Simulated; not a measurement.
**Symmetry broken, then relaxed in CaMg$_{2}$N$_{2}$**

These are results of DFT PBE, scalar-relativistic, plane waves, PAW, not measurements. Cutoff 420 eV, Γ-centred 9×9×4 k-points, Gaussian smearing of 0.05 eV. No spin polarisation. Energies are free energies at this smearing, counted from the undisturbed cell; pressure is positive in compression.

The undisturbed cell (relaxed at this level; it needn't be the usual structure):

```yaml
crystal:
  lattice:
    - [3.55497, 0.00000, 0.00000]
    - [-1.77749, 3.07870, 0.00000]
    - [0.00000, 0.00000, 6.11701]
  atoms:
    - { symbol: Ca, position: [0.00000, 0.00000, 0.50000] }
    - { symbol: Mg, position: [0.33333, 0.66667, 0.85891] }
    - { symbol: Mg, position: [0.66667, 0.33333, 0.14109] }
    - { symbol: N, position: [0.33333, 0.66667, 0.23425] }
    - { symbol: N, position: [0.66667, 0.33333, 0.76575] }
```

The atoms are displaced (Å, in the unstrained cell):

```csv
atom,ux,uy,uz
Ca1,0.509,-0.133,-0.445
Mg2,-0.224,0.069,0.317
Mg3,0.280,0.257,-0.342
N4,-0.390,-0.100,0.287
N5,-0.175,-0.094,0.183
```

The atoms are then relaxed in that fixed cell.

Q: Does the relaxation return to the undisturbed structure?

A: Yes (up to a choice of domain or origin): same space group and volume, and an energy 0.0 meV/atom from it. The disturbance itself cost 1855.5 meV/atom. The final space group reads P-3m1 (tolerance 0.05 Å) and the volume changes by 0.00 %.

Final structure:

```
Ca Mg N
1.0
     3.55497    0.00000    0.00000
    -1.77749    3.07870    0.00000
     0.00000    0.00000    6.11701
Ca Mg N
1 2 2
Direct
  0.00004 0.00005 0.49999
  0.33334 0.66667 0.85893
  0.66664 0.33330 0.14106
  0.33332 0.66665 0.23423
  0.66665 0.33332 0.76579
```

The relaxation, step by step (energy from the first step):

| step | ΔE (meV/atom) | largest force component (eV/Å) | pressure (GPa) |
| --- | --- | --- | --- |
| 1 | 0.0 | 12.699 | n/a |
| 2 | -955.9 | 6.914 | n/a |
| 3 | -1594.8 | 2.905 | n/a |
| 4 | -1817.2 | 0.728 | n/a |
| 5 | -1855.2 | 0.125 | n/a |
| 6 | -1855.4 | 0.061 | n/a |
| 7 | -1855.5 | 0.002 | n/a |
| 8 | -1855.5 | 0.002 | n/a |

Frames along the relaxation (Å, eV/Å):

```xyz
5
Lattice="3.555 0.000 0.000 -1.777 3.079 0.000 0.000 0.000 6.117" Properties=species:S:1:pos:R:3:forces:R:3 pbc="T T T" step=1
Ca    0.509   -0.133    2.614  -10.063   10.842   12.699
Mg   -0.224    2.122    5.571    4.712    1.558   -6.494
Mg    2.057    1.283    0.521   -7.059   -4.776    3.326
N    -0.390    1.953    1.720   12.498   -8.435   -9.116
N     1.602    0.933    4.867   -0.088    0.811   -0.415
5
Lattice="3.555 0.000 0.000 -1.777 3.079 0.000 0.000 0.000 6.117" Properties=species:S:1:pos:R:3:forces:R:3 pbc="T T T" step=2
Ca    0.460   -0.107    2.800   -5.110    4.411    6.068
Mg   -0.196    2.093    5.431    2.989    0.548   -3.944
Mg    2.006    1.221    0.557   -4.904   -3.266    3.835
N    -0.312    2.002    1.651    6.914   -2.511   -4.977
N     1.597    0.949    4.854    0.111    0.818   -0.981
5
Lattice="3.555 0.000 0.000 -1.777 3.079 0.000 0.000 0.000 6.117" Properties=species:S:1:pos:R:3:forces:R:3 pbc="T T T" step=3
Ca    0.366   -0.084    2.914   -2.196    1.336    1.859
Mg   -0.138    2.067    5.314    1.149   -0.144   -1.303
Mg    1.892    1.126    0.683   -2.248   -1.434    2.224
N    -0.182    2.066    1.535    2.905   -0.292   -1.770
N     1.618    0.982    4.847    0.389    0.534   -1.009
5
Lattice="3.555 0.000 0.000 -1.777 3.079 0.000 0.000 0.000 6.117" Properties=species:S:1:pos:R:3:forces:R:3 pbc="T T T" step=4
Ca    0.176   -0.058    2.969   -0.728    0.334    0.718
Mg   -0.061    2.025    5.250    0.282    0.204   -0.138
Mg    1.793    1.051    0.819   -0.375    0.022    0.135
N    -0.051    2.131    1.459    0.572   -0.587   -0.086
N     1.699    1.008    4.795    0.249    0.026   -0.629
5
Lattice="3.555 0.000 0.000 -1.777 3.079 0.000 0.000 0.000 6.117" Properties=species:S:1:pos:R:3:forces:R:3 pbc="T T T" step=5
Ca    0.004    0.000    3.055   -0.016    0.001   -0.010
Mg   -0.001    2.052    5.256    0.003    0.000   -0.060
Mg    1.777    1.026    0.853    0.005    0.002    0.125
N    -0.001    2.053    1.444    0.000   -0.005   -0.101
N     1.776    1.026    4.685    0.008    0.002    0.046
5
Lattice="3.555 0.000 0.000 -1.777 3.079 0.000 0.000 0.000 6.117" Properties=species:S:1:pos:R:3:forces:R:3 pbc="T T T" step=6
Ca    0.000    0.000    3.058   -0.002   -0.001    0.005
Mg    0.000    2.052    5.253    0.000   -0.001    0.035
Mg    1.777    1.026    0.864    0.001   -0.001   -0.038
N     0.000    2.052    1.428    0.000    0.001    0.059
N     1.777    1.026    4.690    0.001    0.002   -0.060
5
Lattice="3.555 0.000 0.000 -1.777 3.079 0.000 0.000 0.000 6.117" Properties=species:S:1:pos:R:3:forces:R:3 pbc="T T T" step=7
Ca    0.000    0.000    3.058    0.000   -0.001    0.000
Mg    0.000    2.052    5.254    0.000    0.000   -0.001
Mg    1.777    1.026    0.863    0.000    0.001    0.001
N     0.000    2.052    1.433    0.000    0.000    0.001
N     1.777    1.026    4.684    0.000    0.000   -0.002
5
Lattice="3.555 0.000 0.000 -1.777 3.079 0.000 0.000 0.000 6.117" Properties=species:S:1:pos:R:3:forces:R:3 pbc="T T T" step=8
Ca    0.000    0.000    3.058    0.000   -0.001    0.000
Mg    0.000    2.052    5.254    0.000    0.000   -0.001
Mg    1.777    1.026    0.863    0.000    0.001    0.001
N     0.000    2.052    1.433    0.000    0.000    0.001
N     1.777    1.026    4.684    0.000    0.000   -0.002
```

Cost: 3 runs of about 2 core-minutes in all, on Intel Xeon 6975P-C (Granite Rapids) (shared hosts).